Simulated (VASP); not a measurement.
NdSi3Rh, 5 atoms in the cell. The structure is tetragonal, space group I4mm (No. 107). The conventional cell has a = 4.228 Å, b = 4.228 Å, c = 9.809 Å, α = 90.00°, β = 90.00°, γ = 90.00°. Nd (site symmetry 4mm) is surrounded by 12 Si at 3.11 to 3.34 Å and 5 Rh at 3.35 to 3.39 Å. Rh (site symmetry 4mm) is surrounded by 5 Si at 2.36 to 2.37 Å. Si (site symmetry 2mm) is surrounded by 2 Rh at 2.37 Å and 2 Si at 2.58 Å. Around Si (site symmetry 4mm) lie 1 Rh at 2.36 Å and 4 Si at 2.58 Å. The cell comes from a database or a generator and needn't be the stable form of this composition.

* Program: VASP 6.6.1
* Task: single point
* Functional: PBEsol
* Potentials or basis: VASP PAW PBE potentials, release 64 (Nd, Rh, Si)
* Cutoff: 500 eV
* k mesh: 9 × 9 × 9
* Occupations: gaussian, width 0.05 eV
* Spin: collinear spin, ferromagnetic start
* Starting moments: [3.0, 0.6, 0.0, 0.0, 0.0] μB
* Further INCAR settings: ALGO = Normal; EDIFF = 1e-06

Potentials or basis: VASP PAW PBE potentials, release 64 (Nd, Rh, Si).

Command:

```sh
$ cat potpaw_PBE.64/Nd/POTCAR potpaw_PBE.64/Rh/POTCAR potpaw_PBE.64/Si/POTCAR > POTCAR
$ mpirun -np 1 vasp_std > vasp.out
```

Hardware: 1 thread of Intel(R) Xeon(R) Platinum 8559C (Emerald Rapids), with other jobs on the host.

Task: How long does it take, and how much memory?

Result: Wall time 11 min on 1 thread of Intel(R) Xeon(R) Platinum 8559C (Emerald Rapids) (shared host), peak memory 0.5 GiB. Counts: scf iterations 30, k points 75.
